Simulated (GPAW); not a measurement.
Runs of GPAW 26.7.0 on Te2Mo. Symmetry: P6_3/mmc, No. 194, hexagonal system. Conventional cell: a = 3.518 Å, b = 3.518 Å, c = 13.974 Å, α = 90.00°, β = 90.00°, γ = 120.00°. Te (site symmetry 3m) is surrounded by 3 Mo at 2.72 Å. Mo (site symmetry -6m2) is surrounded by 6 Te at 2.72 Å. 

| task | level | potentials or basis | spin | cell | cutoff (eV) | maxiter | optimizer | fmax | max steps | band path | grid spacing | other keys | gap on the mesh (eV) | pressure (GPa) | V0 of scaled cells (Å³/atom) | relaxed volume (Å³/atom) | B0 (GPa) | largest force (eV/Å) |
| --- | --- | --- | --- | --- | --- | --- | --- | --- | --- | --- | --- | --- | --- | --- | --- | --- | --- | --- |
| relaxation of cell and atoms | AM05+D4 | PAW data sets generated in the run's folder for this functional, pw | off | relaxed | 600 | 150 | LBFGS | 0.02 eV/Å | 40 | - | - | - | 0.56 | -0.1 | - | 23.25 | - | 0.01 |
| band structure | optPBE-vdW | GPAW PAW data sets (gpaw-data 1.2.1), pw | SOC, no magnetisation | as given | 600 | 150 | - | - | - | GMKGALHA,LM,KH | - | - | 0.69 | - | - | - | - | 0.41 |
| band structure | r2SCAN | GPAW PAW data sets (gpaw-data 1.2.1), pw | SOC, no magnetisation | as given | 600 | 150 | - | - | - | GMKGALHA,LM,KH | - | - | (a) | 1.8 | - | - | - | 0.13 |
| relaxation of cell and atoms | mBEEF | GPAW PAW data sets (gpaw-data 1.2.1), pw | off | relaxed | 600 | 150 | LBFGS | 0.02 eV/Å | 60 | - | - | - | 1.39 | -0.1 | - | (b) | - | 0.01 |
| relaxation of cell and atoms | RPBE+D3(BJ) | the program's PAW data sets (release 1.2.1) made for this functional, pw | off | relaxed to -1 GPa | 600 | 150 | BFGS | 0.02 eV/Å | 60 | - | - | - | none | -1.0 | - | - | - | 0.02 |
| single point | PBE | GPAW PAW data sets (gpaw-data 1.2.1), pw | off | as given | 900 | 100 | - | - | - | - | - | several, not listed | 0.70 | 2.3 | - | - | - | 0.10 |
| equation of state | PBE | JTH PAW 2.0, PBE, pw | off | as given | 600 | 150 | - | - | - | - | - | - | - | - | 25.92 | - | 95 | - |
| equation of state | PBE | GPAW PAW data sets (gpaw-data 1.2.1), fd | off | as given | - | 150 | - | - | - | - | 0.16 Å | - | - | - | 25.57 | - | 94 | - |

Alike in all rows: k mesh 5 × 5 × 2; smearing fermi-dirac 0.05 eV; the mesh is coarse, so values aren't converged.

Question: Fill in the values left out.

Answer: (a) 0.80; (b) 28.68.

Caveats: some runs use coarse meshes; the real-space grid changes only in steps as the cell moves (some runs); spin-orbit coupling is left out, which moves the levels of the heavy elements (some runs); an odd mesh through Γ misses points on the zone boundary, where band edges often lie (some runs); the PAW data sets were made with another functional, which shifts forces and pressure a little (some runs); this functional lacks dispersion, which binds the layers, so the pressure and a relaxed spacing across them are unreliable (some runs); spin-orbit coupling was added after a scalar SCF, so levels and gaps hold it while energy, forces, pressure and moments don't (some runs); this program's spin-orbit splittings come out too wide for heavy elements (some runs).

A k mesh can miss the band edges, and rows without SOC leave out spin-orbit coupling on Mo, Te.

A gap of «none» marks a metal or a gap under the smearing width.

Wall-clock times with 6 atoms in the input: PBE single point, 36 s; optPBE-vdW band structure, 2.6 min; RPBE+D3(BJ) cell relaxation, 4.4 min; AM05+D4 cell relaxation, 5.1 min; r2SCAN band structure, 7.5 min; PBE equation of state (2 runs), 2.1 to 27 min each; mBEEF cell relaxation, 28 min. They ran on one thread of various AMD EPYC and Intel Xeon processors. The times give a sense of scale, and aren't a controlled comparison. The hosts were shared with other jobs.
